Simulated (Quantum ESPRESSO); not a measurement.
# W (Fm-3m) in Quantum ESPRESSO: notebook

One crystal, W, is run at these levels: r2SCAN; tasks: single point, equation of state.

Everything below comes from runs of Quantum ESPRESSO 7.5. Logs are shortened: lines on timing, memory, paths and dates and some standing lists are left out, and cuts for length are marked.

### Step 1. The structure

The structure is cubic, space group Fm-3m (No. 225). The conventional cell has a = 4.060 Å, b = 4.060 Å, c = 4.060 Å, α = 90.00°, β = 90.00°, γ = 90.00°. W (site symmetry m-3m) has 12 W at 2.87 Å as nearest neighbours.

This isn't the form of W at room conditions, which is bcc.

### Step 2. Single point, r2SCAN, 15.73 Å³/atom

pw.in reads:

```
&CONTROL
  calculation = 'scf'
  prefix = 'pwscf'
  outdir = './tmp'
  pseudo_dir = './pseudo'
  tstress = .true.
  disk_io = 'nowf'
/
&SYSTEM
  ibrav = 0
  nat = 1
  ntyp = 1
  ecutwfc = 75
  nbnd = 21
  input_dft = 'r2scan'
  occupations = 'smearing'
  smearing = 'fd'
  degauss = 0.00367493
  nosym = .true.
  nr1 = 32
  nr2 = 32
  nr3 = 32
/
&ELECTRONS
  conv_thr = 1d-08
  electron_maxstep = 120
  mixing_beta = 0.5
/
ATOMIC_SPECIES
W    183.8400 W_ONCV_PBE-1.2.upf
CELL_PARAMETERS angstrom
   0.0000000000    1.9885598007    1.9885598007
   1.9885598007    0.0000000000    1.9885598007
   1.9885598007    1.9885598007    0.0000000000
ATOMIC_POSITIONS crystal
W      0.0000000000    0.0000000000    0.0000000000
K_POINTS automatic
8 8 8 0 0 0
```

Potentials or basis: SG15 PBE 1.2.

Run with:

```bash
$ OMP_NUM_THREADS=1 mpirun -n 2 pw.x -nk 2 -in pw.in > pw.out
```

pw.out:

```text
This program is part of the open-source Quantum ESPRESSO suite
     for quantum simulation of materials; please cite
         "P. Giannozzi et al., J. Phys.:Condens. Matter 21 395502 (2009);
         "P. Giannozzi et al., J. Phys.:Condens. Matter 29 465901 (2017);
         "P. Giannozzi et al., J. Chem. Phys. 152 154105 (2020);
     in publications or presentations arising from this work. More details at

     IMPORTANT: XC functional enforced from input :
     Exchange-correlation= R2SCAN
                           (   0   0   0   0   0 497 498)
     Any further DFT definition will be discarded
     Please, verify this is what you really want

     K-points division:     npool     =       2
     Subspace diagonalization in iterative solution of the eigenvalue problem:
     a serial algorithm will be used

     G-vector sticks info
     --------------------
     sticks:   dense  smooth     PW     G-vecs:    dense   smooth      PW
     Sum         583     583    199                 9377     9377    1807

     Using Slab Decomposition

     bravais-lattice index     =            0
     lattice parameter (alat)  =       5.3144  a.u.
     unit-cell volume          =     106.1311 (a.u.)^3
     number of atoms/cell      =            1
     number of atomic types    =            1
     number of electrons       =        28.00
     number of Kohn-Sham states=           21
     kinetic-energy cutoff     =      75.0000  Ry
     charge density cutoff     =     300.0000  Ry
     scf convergence threshold =      1.0E-08
     mixing beta               =       0.5000
     number of iterations used =            8  plain     mixing
     Exchange-correlation= R2SCAN
                           (   0   0   0   0   0 497 498)

     celldm(1)=   5.314379  celldm(2)=   0.000000  celldm(3)=   0.000000
     celldm(4)=   0.000000  celldm(5)=   0.000000  celldm(6)=   0.000000

     crystal axes: (cart. coord. in units of alat)
               a(1) = (   0.000000   0.707107   0.707107 )
               a(2) = (   0.707107   0.000000   0.707107 )
               a(3) = (   0.707107   0.707107   0.000000 )

     reciprocal axes: (cart. coord. in units 2 pi/alat)
               b(1) = ( -0.707107  0.707107  0.707107 )
               b(2) = (  0.707107 -0.707107  0.707107 )
               b(3) = (  0.707107  0.707107 -0.707107 )

     PseudoPot. # 1 for W  read from file:
     W_ONCV_PBE-1.2.upf
     Pseudo is Norm-conserving, Zval = 28.0
     Generated using ONCVPSP code by D. R. Hamann
     Using radial grid of  602 points,  8 beta functions with:
                l(1) =   0
                l(2) =   0
                l(3) =   1
                l(4) =   1
                l(5) =   2
                l(6) =   2
                l(7) =   3
                l(8) =   3

     atomic species   valence    mass     pseudopotential
     W                28.00   183.84000     W ( 1.00)

     No symmetry found

   Cartesian axes

     site n.     atom                  positions (alat units)
         1        W      tau(   1) = (   0.0000000   0.0000000   0.0000000  )

     number of k points=   260  Fermi-Dirac smearing, width (Ry)=  0.0037

     Number of k-points >= 100: set verbosity='high' to print them.

     Dense  grid:     9377 G-vectors     FFT dimensions: (  32,  32,  32)

     WARNING: libxc functional with ID  497 depends
      on external parameters: check the user_guide of
      QE if you need to modify them or to check their
      default values.

     WARNING: libxc functional with ID  498 depends
      on external parameters: check the user_guide of
      QE if you need to modify them or to check their
      default values.

     Initial potential from superposition of free atoms

     starting charge      27.9330, renormalised to      28.0000
     Starting wfcs are random

     Self-consistent Calculation

     iteration #  1     ecut=    75.00 Ry     beta= 0.50
     Davidson diagonalization with overlap
     ethr =  1.00E-02,  avg # of iterations =  8.0

     total energy              =    -542.53736391 Ry
     estimated scf accuracy    <      48.43257439 Ry

     iteration #  2     ecut=    75.00 Ry     beta= 0.50
     Davidson diagonalization with overlap
     ethr =  1.00E-02,  avg # of iterations =  1.0

     total energy              =    -542.75481618 Ry
     estimated scf accuracy    <      14.35191161 Ry

     iteration #  3     ecut=    75.00 Ry     beta= 0.50
     Davidson diagonalization with overlap
     ethr =  1.00E-02,  avg # of iterations =  1.0

     total energy              =    -542.76444565 Ry
     estimated scf accuracy    <       0.06256257 Ry

     iteration #  4     ecut=    75.00 Ry     beta= 0.50
     Davidson diagonalization with overlap
     ethr =  2.23E-04,  avg # of iterations =  1.2

     total energy              =    -542.76503758 Ry
     estimated scf accuracy    <       0.00153705 Ry

     iteration #  5     ecut=    75.00 Ry     beta= 0.50
     Davidson diagonalization with overlap
     ethr =  5.49E-06,  avg # of iterations =  2.3

     total energy              =    -542.76505563 Ry
     estimated scf accuracy    <       0.00011983 Ry

     iteration #  6     ecut=    75.00 Ry     beta= 0.50
     Davidson diagonalization with overlap
     ethr =  4.28E-07,  avg # of iterations =  1.3

     total energy              =    -542.76506124 Ry
     estimated scf accuracy    <       0.00003125 Ry

     iteration #  7     ecut=    75.00 Ry     beta= 0.50
     Davidson diagonalization with overlap
     ethr =  1.12E-07,  avg # of iterations =  1.0

     total energy              =    -542.76506145 Ry
     estimated scf accuracy    <       0.00000030 Ry

     iteration #  8     ecut=    75.00 Ry     beta= 0.50
     Davidson diagonalization with overlap
     ethr =  1.08E-09,  avg # of iterations =  2.0

     total energy              =    -542.76506146 Ry
     estimated scf accuracy    <       0.00000003 Ry

     iteration #  9     ecut=    75.00 Ry     beta= 0.50
     Davidson diagonalization with overlap
     ethr =  1.20E-10,  avg # of iterations =  1.3

     End of self-consistent calculation

     Number of k-points >= 100: set verbosity='high' to print the bands.

     the Fermi energy is    34.5752 ev

!    total energy              =    -542.76506147 Ry
     estimated scf accuracy    <          3.2E-09 Ry
     smearing contrib. (-TS)   =      -0.00095801 Ry
     internal energy E=F+TS    =    -542.76410346 Ry

     The total energy is F=E-TS. E is the sum of the following terms:
     one-electron contribution =    -117.53566728 Ry
     hartree contribution      =      94.59825227 Ry
     xc contribution           =     -41.55483896 Ry
     ewald contribution        =    -478.27184949 Ry

     convergence has been achieved in   9 iterations

     Computing stress (Cartesian axis) and pressure

          total   stress  (Ry/bohr**3)                   (kbar)     P=      -24.42
  -0.00016598  -0.00000000   0.00000000          -24.42       -0.00        0.00
  -0.00000000  -0.00016598   0.00000000           -0.00      -24.42        0.00
   0.00000000   0.00000000  -0.00016597            0.00        0.00      -24.42

=------------------------------------------------------------------------------=
   JOB DONE.
=------------------------------------------------------------------------------=
```

Wall time 72 s (2 MPI ranks of Intel Xeon 6975P-C (Granite Rapids), shared host); peak memory 0.2 GiB.

Results:

```yaml
Free_energy: -7384.6949 eV
Pressure: -2.4 GPa
Band_gap_on_the_k_mesh: none (metal or under the smearing width)
```

Caveat: the k mesh is coarse; the potentials were made for another functional, which shifts forces and pressure.

### Step 3. Single point, r2SCAN, 16.06 Å³/atom

pw.in: that of step 2 with these lines changed.

```diff
@@ -31,5 +31,5 @@
 CELL_PARAMETERS angstrom
-   0.0000000000    1.9885598007    1.9885598007
-   1.9885598007    0.0000000000    1.9885598007
-   1.9885598007    1.9885598007    0.0000000000
+   0.0000000000    2.0025642044    2.0025642044
+   2.0025642044    0.0000000000    2.0025642044
+   2.0025642044    2.0025642044    0.0000000000
 ATOMIC_POSITIONS crystal
```

Potentials or basis: SG15 PBE 1.2.

Run with:

```bash
$ OMP_NUM_THREADS=1 mpirun -n 2 pw.x -nk 2 -in pw.in > pw.out
```

Run time: 71 s. Hardware: 2 MPI ranks of Intel Xeon 6975P-C (Granite Rapids), shared host; peak memory 0.22 GiB.

It converged, with:

```
Free energy            : -7384.6835 eV
Pressure               : -8.5 GPa
Band gap on the k mesh : none (metal or under the smearing width)
```

Caveat: the k mesh is coarse; the potentials were made for another functional, which shifts forces and pressure.

### Step 4. Single point, r2SCAN, 16.40 Å³/atom

pw.in: that of step 3 with these lines changed.

```diff
@@ -31,5 +31,5 @@
 CELL_PARAMETERS angstrom
-   0.0000000000    2.0025642044    2.0025642044
-   2.0025642044    0.0000000000    2.0025642044
-   2.0025642044    2.0025642044    0.0000000000
+   0.0000000000    2.0163754284    2.0163754284
+   2.0163754284    0.0000000000    2.0163754284
+   2.0163754284    2.0163754284    0.0000000000
 ATOMIC_POSITIONS crystal
```

Run with:

```bash
$ OMP_NUM_THREADS=1 mpirun -n 2 pw.x -nk 2 -in pw.in > pw.out
```

Wall time 71 s (2 MPI ranks of Intel Xeon 6975P-C (Granite Rapids), shared host); peak memory 0.22 GiB.

It converged, with:

| Quantity | Value |
| --- | --- |
| Free energy | -7384.6602 eV |
| Pressure | -14.0 GPa |
| Band gap on the k mesh | none (metal or under the smearing width) |

Caveat: the k mesh is coarse; the potentials were made for another functional, which shifts forces and pressure.

### Step 5. Single point, r2SCAN, 16.73 Å³/atom

pw.in: that of step 4 with these lines changed.

```diff
@@ -31,5 +31,5 @@
 CELL_PARAMETERS angstrom
-   0.0000000000    2.0163754284    2.0163754284
-   2.0163754284    0.0000000000    2.0163754284
-   2.0163754284    2.0163754284    0.0000000000
+   0.0000000000    2.0300000000    2.0300000000
+   2.0300000000    0.0000000000    2.0300000000
+   2.0300000000    2.0300000000    0.0000000000
 ATOMIC_POSITIONS crystal
```

Run with:

```bash
$ OMP_NUM_THREADS=1 mpirun -n 2 pw.x -nk 2 -in pw.in > pw.out
```

It took 73 s on 2 MPI ranks of Intel Xeon 6975P-C (Granite Rapids), shared host; peak memory 0.22 GiB.

It converged, with:

```yaml
Free_energy: -7384.6259 eV
Pressure: -18.9 GPa
Band_gap_on_the_k_mesh: none (metal or under the smearing width)
```

Caveat: the k mesh is coarse; the potentials were made for another functional, which shifts forces and pressure.

### Step 6. Single point, r2SCAN, 17.07 Å³/atom

pw.in: that of step 5 with these lines changed.

```diff
@@ -31,5 +31,5 @@
 CELL_PARAMETERS angstrom
-   0.0000000000    2.0300000000    2.0300000000
-   2.0300000000    0.0000000000    2.0300000000
-   2.0300000000    2.0300000000    0.0000000000
+   0.0000000000    2.0434441004    2.0434441004
+   2.0434441004    0.0000000000    2.0434441004
+   2.0434441004    2.0434441004    0.0000000000
 ATOMIC_POSITIONS crystal
```

Potentials or basis: SG15 PBE 1.2.

Run with:

```bash
$ OMP_NUM_THREADS=1 mpirun -n 2 pw.x -nk 2 -in pw.in > pw.out
```

Run time: 75 s. Hardware: 2 MPI ranks of Intel Xeon 6975P-C (Granite Rapids), shared host; peak memory 0.22 GiB.

Results (log left out):

```yaml
Free_energy: -7384.5818 eV
Pressure: -23.4 GPa
Band_gap_on_the_k_mesh: none (metal or under the smearing width)
```

Caveat: the k mesh is coarse; the potentials were made for another functional, which shifts forces and pressure.

### Step 7. Single point, r2SCAN, 17.40 Å³/atom

pw.in: that of step 6 with these lines changed.

```diff
@@ -31,5 +31,5 @@
 CELL_PARAMETERS angstrom
-   0.0000000000    2.0434441004    2.0434441004
-   2.0434441004    0.0000000000    2.0434441004
-   2.0434441004    2.0434441004    0.0000000000
+   0.0000000000    2.0567135898    2.0567135898
+   2.0567135898    0.0000000000    2.0567135898
+   2.0567135898    2.0567135898    0.0000000000
 ATOMIC_POSITIONS crystal
```

Run with:

```bash
$ OMP_NUM_THREADS=1 mpirun -n 2 pw.x -nk 2 -in pw.in > pw.out
```

Wall time 76 s (2 MPI ranks of Intel Xeon 6975P-C (Granite Rapids), shared host); peak memory 0.22 GiB.

The run converged. Its results:

```
Free energy            : -7384.5288 eV
Pressure               : -27.4 GPa
Band gap on the k mesh : none (metal or under the smearing width)
```

Caveat: the k mesh is coarse; the potentials were made for another functional, which shifts forces and pressure.

### Step 8. Single point, r2SCAN, 17.73 Å³/atom

pw.in: that of step 7 with these lines changed.

```diff
@@ -31,5 +31,5 @@
 CELL_PARAMETERS angstrom
-   0.0000000000    2.0567135898    2.0567135898
-   2.0567135898    0.0000000000    2.0567135898
-   2.0567135898    2.0567135898    0.0000000000
+   0.0000000000    2.0698140295    2.0698140295
+   2.0698140295    0.0000000000    2.0698140295
+   2.0698140295    2.0698140295    0.0000000000
 ATOMIC_POSITIONS crystal
```

Run with:

```bash
$ OMP_NUM_THREADS=1 mpirun -n 2 pw.x -nk 2 -in pw.in > pw.out
```

Wall time 82 s (2 MPI ranks of Intel Xeon 6975P-C (Granite Rapids), shared host); peak memory 0.22 GiB.

Results (log left out):

```
Free energy            : -7384.4679 eV
Pressure               : -31.0 GPa
Band gap on the k mesh : none (metal or under the smearing width)
```

Caveat: the k mesh is coarse; the potentials were made for another functional, which shifts forces and pressure; the cell as given lies far from equilibrium.

### Step 9. Equation of state, r2SCAN

Potentials or basis: SG15 PBE 1.2.

No new run: the results of the series are fitted here.

What came out:

| Item | Value |
| --- | --- |
| Equilibrium volume | 15.61 Å³/atom (rough: see the caveat) |
| Bulk modulus | 311 GPa (rough) |

Energy against volume, from the lowest point:
```csv
volume (Å³/atom),energy (meV/atom)
15.727,0.00
16.062,11.34
16.396,34.68
16.731,68.96
17.065,113.10
17.400,166.09
17.735,226.96
```

Caveat: the k mesh is coarse; the potentials were made for another functional, which shifts forces and pressure; the minimum lies near or beyond the end of the volumes run. Spin-orbit coupling is left out, which matters for the levels of W.
